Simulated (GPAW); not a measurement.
## Cd in GPAW: the effect of target pressure

Cd:

```
Cd
1.0
    -1.78432    1.78432    1.78432
     1.78432   -1.78432    1.78432
     1.78432    1.78432   -1.78432
Cd
1
Direct
  0.00000 0.00000 0.00000
```

This isn't the form of Cd at room conditions, which is hcp.

Alike in all runs:

```yaml
Program: GPAW 26.7.0
Task: relaxation of cell and atoms
Functional: PBE
Potentials_or_basis: GPAW PAW data sets (gpaw-data 1.2.1)
Cutoff: 600 eV
Basis: pw
k_mesh: 10 × 10 × 10
Occupations: fermi-dirac, width 0.05 eV
Spin: no spin polarisation
```

Each run relaxes the cell or the atoms first.

```csv
target pressure,target pressure,relaxed volume (Å³/atom)
0 GPa,-,23.15
2 GPa,2 GPa,21.99
5 GPa,5 GPa,20.96
10 GPa,10 GPa,19.69
20 GPa,20 GPa,18.07
30 GPa,30 GPa,?
```

Task: What does the run with target pressure 30 GPa give?

Result: Relaxed volume 16.98 Å³/atom.

Worked out: In Murnaghan's law V^(-B') rises as a straight line in P. The other rows fit best with B' = 5.3, V0 = 23.07 Å³/atom and B0 = 40 GPa, which gives 17.05 Å³/atom at 30 GPa, against the run's 16.98.

Caveats: the real-space grid changes only in steps as the cell moves; the volume moved by over 15 % at a fixed basis, so the end points are rough (some runs).

Cost: 6 timed runs behind this (PBE cell relaxation) took 14 to 23 s of wall time each (median 20 s), on one thread of Intel Xeon 6975P-C (Granite Rapids). The hosts were shared with other jobs.
